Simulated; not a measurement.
# InTe (Fm-3m): a series of runs

One crystal, InTe, is run at these levels: PBEsol, PBE; tasks: relaxation of cell and atoms, single point.

Everything below comes from runs of the program. Logs are shortened: lines on timing, memory, paths and dates and some standing lists are left out, and cuts for length are marked.

### Step 1. Starting point

The structure is cubic, space group Fm-3m (No. 225). The conventional cell has a = 6.160 Å, b = 6.160 Å, c = 6.160 Å, α = 90.00°, β = 90.00°, γ = 90.00°. Te (site symmetry m-3m) has 6 In at 3.08 Å as nearest neighbours. In (site symmetry m-3m) is surrounded by 6 Te at 3.08 Å.

### Step 2. Relaxation of cell and atoms, PBEsol

File input.yaml:

```yaml
crystal:
  lattice:
    - [0.0, 3.08, 3.08]
    - [3.08, 0.0, 3.08]
    - [3.08, 3.08, 0.0]
  atoms:
    - { symbol: Te, position: [0.5, 0.5, 0.5] }
    - { symbol: In, position: [0.0, 0.0, 0.0] }
hamiltonian:
  xc: pbesol
  pseudopotentials: { kind: paw }
kpoints:
  mp_grid: { grid: [8, 8, 8] }
scf:
  occupations: { method: fermi_dirac, width: 0.05 }
output:
  forces: true
  stress: true
relax:
  f_tol: 0.01
  max_steps: 40
  cell: { stress_tol: 0.05 }
```

Potentials or basis: built-in PAW.

Run with:

```sh
dft run input.yaml --threads 2 --pin off --max-ram 5120MiB --backend cpu --events-out ev --progress --plain --runs-dir out
```

Log:

```text
Warning: RAYON_NUM_THREADS=2 ignored (pool sized by the plan → 2); use --threads N
Engine: dft, aarch64-unknown-linux-gnu
Pseudopotentials: kind: paw
Pseudopotential: Te, paw, valence charge 16, recommended cutoff 420 eV (normal), Te.paw
Pseudopotential: In, paw, valence charge 13, recommended cutoff 420 eV (normal), In.paw
Functional definition: PBEsol
  exchange = pbesol_x
  correlation = pbesol_c
Crystal: 2 atoms, lattice volume = 58.436 Å³
Basis set: ecut = 420 eV, 1139 PW (Γ), exchange–correlation on 60×60×60 points (8 copies of the dense FFT grid, shifted against one another)
Bands: 19, of which v1, the nominal top of the filled ones, is band 15 counted from 1 (14 counted from 0)
Symmetry: 48 space group operations
Space group: Fm-3m (ITA 225), of the structure as read, at distance tolerance 3.9e-5 Å
k-points: 29 of 512
Non-local potential: Te, projectors of the file, l = 0: 2, l = 1: 2, l = 2: 2, l = 3: 2
Non-local potential: In, projectors of the file, l = 0: 2, l = 1: 2, l = 2: 2, l = 3: 2
PAW form: soft (Blöchl's): semilocal exchange-correlation on the pseudo side does not see the compensation charge
PAW frozen core: Te, regenerated for the run's functional, and the local potential with it (the file was generated under x = pbe(κ = 0.804, μ = 0.2195149727645171), c = pbe(β = 0.06672455060314922))
PAW frozen core: In, regenerated for the run's functional, and the local potential with it (the file was generated under x = pbe(κ = 0.804, μ = 0.2195149727645171), c = pbe(β = 0.06672455060314922))
PAW one-centre angular grid: Te, 590 points (default); XC on 64 Gauss nodes
PAW one-centre angular grid: In, 590 points (default); XC on 64 Gauss nodes
Initial density: superposition of atomic densities (neutral atoms: chi_scale 0, normalization atom), corrected by the library's trained network
Initial wavefunctions: pseudopotential atomic-orbital guess
Functional: x = pbesol(κ = 0.804, μ = 0.12345679012345678), c = pbesol(β = 0.046)
SCF iter   1: F=—  HF=-12427.489945 eV  |F-HF|=—  |Δ(HF+E_count)|=         —  Δρ=2.79e-3  dr2=5.39e-3  ethr=1.77e-3  ⟨swp⟩=6.2  Hψ=2866  notcnv=0
preconditioner: auto → none  [insulator: Δε(μ)=0.130 eV  Ē_g=14.265 eV  σ=0.050 eV  W_gap=0.55  n_scr=14 (ndim 8)  ℏωp=21.2 eV  f_vac=0.009  D(μ)=1.33/eV (n_scr^D=8)  ε∞_Penn≈3.2]
SCF iter   2: F=—  HF=-12427.485978 eV  |F-HF|=—  |Δ(HF+E_count)|=   3.97e-3  Δρ=9.00e-4  dr2=3.52e-4  ethr=1.86e-5  ⟨swp⟩=2.0  Hψ=1134  notcnv=0
SCF iter   3: F=—  HF=-12427.486012 eV  |F-HF|=—  |Δ(HF+E_count)|=   3.34e-5  Δρ=3.05e-4  dr2=3.69e-5  ethr=1.22e-6  ⟨swp⟩=2.3  Hψ=942  notcnv=0
SCF iter   4: F=—  HF=-12427.486020 eV  |F-HF|=—  |Δ(HF+E_count)|=   8.36e-6  Δρ=1.11e-4  dr2=5.29e-6  ethr=1.27e-7  ⟨swp⟩=2.0  Hψ=883  notcnv=0
SCF iter   5: F=—  HF=-12427.486022 eV  |F-HF|=—  |Δ(HF+E_count)|=   1.73e-6  Δρ=2.83e-5  dr2=3.91e-7  ethr=1.82e-8  ⟨swp⟩=2.1  Hψ=817  notcnv=0
SCF iter   6: F=-12427.486022 eV  HF=-12427.486022 eV  |F-HF|=6.75e-9  |Δ(HF+E_count)|=   4.99e-8  Δρ=5.54e-6  dr2=1.25e-8  ethr=3.45e-10  ⟨swp⟩=5.0  Hψ=1894  notcnv=0
SCF 1 converged in 6 iterations: F = -12427.486022 eV  dr2 = 1.25e-8
[... 20 lines left out ...]
relax step   3: F+E_penalty+E_count = -12427.48606349 eV  Δ(F+E_penalty+E_count) = -2.517e-5 eV  max|allowed force component| = 6.837e-30 eV/Å  Δτ_max = 0.0000 Å  P = -0.000 GPa  Ω = 58.614 Å³  energy of the carried Pulay correction = -3.868e-5 eV  (3 SCF iters, dr2 threshold 7.14e-9 eV, accepted)
Initial wavefunctions: pseudopotential atomic-orbital guess (no wavefunctions were taken with the density)
iter 1 solved again at ethr=2.83e-7 eV; its pass at ethr=3.10e-3 eV (dr2=8.20e-5 eV) is discarded
SCF iter   1: F=—  HF=-12427.486061 eV  |F-HF|=—  |Δ(HF+E_count)|=         —  Δρ=9.50e-5  dr2=1.17e-7  ethr=2.83e-7  ⟨swp⟩=3.1  Hψ=4347  notcnv=0
preconditioner: auto → Kerker (q_TF=auto, 2.426 Å⁻¹)  [metal: Δε(μ)=0.109 eV  Ē_g=14.293 eV  σ=0.050 eV  W_gap=0.46  n_scr=14 (ndim 8)  ℏωp=21.1 eV  f_vac=0.005  D(μ)=1.35/eV (n_scr^D=14)]
SCF iter   2: F=—  HF=-12427.486078 eV  |F-HF|=—  |Δ(HF+E_count)|=   1.74e-5  Δρ=4.81e-5  dr2=3.13e-8  ethr=4.05e-10  ⟨swp⟩=2.6  Hψ=1019  notcnv=0
SCF iter   3: F=—  HF=-12427.486084 eV  |F-HF|=—  |Δ(HF+E_count)|=   6.01e-6  Δρ=1.07e-6  dr2=6.38e-10  ethr=1.08e-10  ⟨swp⟩=1.0  Hψ=551  notcnv=0
SCF iter   4: F=—  HF=-12427.486084 eV  |F-HF|=—  |Δ(HF+E_count)|=  6.18e-11  Δρ=6.72e-7  dr2=3.17e-10  ethr=2.20e-12  ⟨swp⟩=2.2  Hψ=853  notcnv=0
SCF iter   5: F=—  HF=-12427.486084 eV  |F-HF|=—  |Δ(HF+E_count)|=  4.44e-10  Δρ=3.66e-7  dr2=4.71e-11  ethr=1.09e-12  ⟨swp⟩=2.0  Hψ=829  notcnv=0
SCF iter   6: F=-12427.486084 eV  HF=-12427.486084 eV  |F-HF|=3.64e-12  |Δ(HF+E_count)|=  1.46e-11  Δρ=9.17e-8  dr2=3.24e-12  ethr=1.00e-12  ⟨swp⟩=5.9  Hψ=2306  notcnv=0
SCF 4 converged in 6 iterations: F = -12427.486084 eV  dr2 = 3.24e-12
relax step   4: F+E_penalty+E_count = -12427.48608446 eV  Δ(F+E_penalty+E_count) = -2.096e-5 eV  max|allowed force component| = 7.642e-30 eV/Å  Δτ_max = 0.0000 Å  P = -0.000 GPa  Ω = 58.614 Å³  stress off target by 4.40e-4 GPa  SCF on the basis re-selected at this cell (its energy is not comparable with the rows above)  (6 SCF iters)
basis re-selected at this cell: Δ(F+E_penalty+E_count) = -2.096e-5 eV, ΔP = -0.000 GPa vs the last step (what re-selecting the basis moved, of the pressure what is left beyond the Pulay correction that the steps carried, after the strain that the cell walked since its last selection, with what the two solves' SCF thresholds leave and, on support functions, any second-order correction that the steps lacked; it is no measure of the basis error at this ecutwfc). This SCF's stress stands 4.40e-4 GPa from its target on what of the cell is left free (relax.cell.stress_tol is 5.00e-2 GPa) and its largest allowed force component is 7.64e-30 eV/Å (relax.f_tol is 1.00e-2 eV/Å): within both
SCF converged after 6 iterations
Free energy (F): -12427.486084 eV
Harris-Foulkes:  -12427.486084 eV  (|F-HF|=3.64e-12)
Internal energy: -12427.475245 eV  (E = F + TS)
E sigma→0 (E₀):  -12427.480665 eV
Entropy (-TS):   -0.010839 eV (-5.420 meV/atom)
Fermi energy:    9.790252 eV
--- Per-component energies (eV) ---
  E_band       = -281.103770
  E_kinetic    = 423.160472
  E_local      = -2325.482801  (includes V_loc(G=0)·N_el)
  E_nonlocal   = 60.340620
  E_hartree    = 1223.063652
  E_xc         = -337.448789
  E_vxc        = -204.700430  (∫ρ·V_xc dr)
  E_paw        = -8667.220319  (= ΣΔE_a)
  E_vpaw       = -680.548763  (= ΣTr[D̂ρ^β])
  E_aug_tail   = -0.000125  (compensation charges beyond the density's cutoff)
  E_ewald      = -2804.498672
  E_core_change = 0.610718  (= ΣΔE_core)
  E_smearing   = -0.010839  (= −TS)
  E_closure    = 0.000000  (closes the sum)
  Σ components = -12427.486084   (vs F -12427.486084, Δ=0.00e0)
--- Forces (eV/Å), atoms counted from 1 ---
  atom   1  Te     0.00000000    -0.00000000     0.00000000
  atom   2  In    -0.00000000     0.00000000     0.00000000
  max |Σ_I F_I| component: 1.44e-29 eV/Å
--- Stress (GPa, compression-positive) ---
       -0.000440      -0.000000      -0.000000
       -0.000000      -0.000440       0.000000
        0.000000      -0.000000      -0.000440
  P = ⅓ Tr σ = -0.0004 GPa (-0.004 kbar)
--- Relaxed structure (3 steps of the walk, 3 accepted, 1 SCFs on fresh bases) ---
  F+E_penalty+E_count = -12427.48608446 eV   max|allowed force component| = 7.642e-30 eV/Å   (the final SCF, on the basis selected at the relaxed cell)
  cell:  # Å, volume = 58.6141 Å³
    - [-1.5923596124993203e-34, 3.0831214675787617, 3.0831214675787617]
    - [3.0831214675787617, -6.8788080966284934e-34, 3.0831214675787617]
    - [3.0831214675787617, 3.0831214675787617, 4.4584505287836436e-35]
  atoms:
    - { symbol: Te, position: [0.5, 0.5, 0.5] }
    - { symbol: In, position: [2.0354880559637022e-38, -4.8851713283429144e-37, -5.699366549783508e-37] }
```

Wall time 2.6 s (2 threads of Arm Neoverse V2, shared host); peak memory 0.35 GiB.

Results:

```
Free energy                            : -12427.4861 eV
Relaxed volume                         : 29.31 Å³/atom
Relaxed cell                           : a = 4.360 Å, b = 4.360 Å, c = 4.360 Å, α = 60.00°, β = 60.00°, γ = 60.00°
Space group after relaxing (to 0.05 Å) : Fm-3m (No. 225)
Energy gained by relaxing              : 0.0 meV/atom
Ionic steps                            : 4
Pressure after relaxing                : 0.0 GPa
```

Final structure:
```xyz
2
Lattice="0.0000 3.0831 3.0831 3.0831 0.0000 3.0831 3.0831 3.0831 0.0000" Properties=species:S:1:pos:R:3 pbc="T T T"
Te    3.0831    3.0831    3.0831
In    0.0000    0.0000    0.0000
```

Caveat: the plane-wave basis is chosen anew once the cell has moved, so the energies of steps on either side of that aren't comparable; the PAW data sets come from PBE, with cores solved anew for the run's functional, which leaves a small shift of forces and pressure.

### Step 3. Single point, PBE

input.yaml, as its differences from that of step 2:

```diff
@@ -9,3 +9,3 @@
 hamiltonian:
-  xc: pbesol
+  xc: pbe
   pseudopotentials: { kind: paw }
@@ -15,2 +15,4 @@
   occupations: { method: fermi_dirac, width: 0.05 }
+basis:
+  ecutwfc: "300 eV"
 output:
@@ -18,5 +20,6 @@
   stress: true
-relax:
-  f_tol: 0.01
-  max_steps: 40
-  cell: { stress_tol: 0.05 }
+  eigenvalues: true
+  write_density: true
+  write_potential: true
+  elf: true
+  volumetric_format: npy
```

Potentials or basis: built-in PAW.

Run with:

```sh
dft run input.yaml --threads 2 --pin off --max-ram 5120MiB --backend cpu --events-out ev --progress --plain --runs-dir out
```

It took 0.82 s on 2 threads of Arm Neoverse V2, shared host; peak memory 0.31 GiB.

Results (log left out):

| Item | Value |
| --- | --- |
| Free energy | -12578.2267 eV |
| Pressure | 3.1 GPa |
| Band gap on the k mesh | none (metal or under the smearing width) |

Levels at points of the mesh, in eV from the Fermi level:
| k point | band 11 | band 12 | band 13 | band 14 | band 15 | band 16 | band 17 | band 18 |
| --- | --- | --- | --- | --- | --- | --- | --- | --- |
| (0.00, 0.00, 0.00) | -12.73 | -2.32 | -1.74 | -1.74 | -1.74 | 5.23 | 5.23 | 5.23 |
| (0.00, 0.00, -0.50) | -11.56 | -7.10 | -1.49 | -1.49 | 1.03 | 1.86 | 1.86 | 2.03 |
| (0.00, -0.50, -0.50) | -10.95 | -5.37 | -4.11 | -3.38 | -3.38 | 2.66 | 6.82 | 6.82 |

Caveat: the pressure holds a Pulay correction of +4.1 GPa for the finite cutoff; the cutoff lies under the one recommended for these potentials. Spin-orbit coupling is left out, which matters for the levels of Te.

### Step 4. Single point, PBE

input.yaml, as its differences from that of step 3:

```diff
@@ -12,7 +12,5 @@
 kpoints:
-  mp_grid: { grid: [8, 8, 8] }
+  mp_grid: { grid: [10, 10, 10] }
 scf:
   occupations: { method: fermi_dirac, width: 0.05 }
-basis:
-  ecutwfc: "300 eV"
 output:
```

Run with:

```sh
dft run input.yaml --threads 2 --pin off --max-ram 5120MiB --backend cpu --events-out ev --progress --plain --runs-dir out
```

It took 1.5 s on 2 threads of Arm Neoverse V2, shared host; peak memory 0.36 GiB.

It converged, with:

* Free energy: -12578.3746 eV
* Pressure: 2.8 GPa
* Band gap on the k mesh: none (metal or under the smearing width)

Levels at points of the mesh, in eV from the Fermi level:
```
             k point  band 11  band 12  band 13  band 14  band 15  band 16  band 17  band 18  band 19
  (0.00, 0.00, 0.00)   -12.64    -2.22    -1.65    -1.65    -1.65     5.31     5.31     5.31     5.56
 (0.00, 0.00, -0.50)   -11.47    -7.00    -1.39    -1.39     1.13     1.95     1.95     2.12     8.68
(0.00, -0.50, -0.50)   -10.85    -5.27    -4.01    -3.29    -3.29     2.76     6.90     6.90     8.08
```

### Step 5. Summary

```tsv
task	level	cell	k mesh	cutoff (eV)	gap on the mesh (eV)	pressure (GPa)
relaxation of cell and atoms	PBEsol	relaxed	8 × 8 × 8	420	-	0.0
single point	PBE	as given	8 × 8 × 8	300	none	3.1
single point	PBE	as given	10 × 10 × 10	420	none	2.8
```

Alike in all rows: potentials or basis built-in PAW; no spin polarisation; smearing fermi-dirac 0.05 eV.

Caveats: the plane-wave basis is chosen anew once the cell has moved, so the energies of steps on either side of that aren't comparable (some runs); the PAW data sets come from PBE, with cores solved anew for the run's functional, which leaves a small shift of forces and pressure (some runs); the pressure holds a Pulay correction of +4.1 GPa for the finite cutoff (some runs); the cutoff lies under the one recommended for these potentials (some runs).

Total energies depend on the potentials used, so only differences within one code and one set of settings carry meaning.
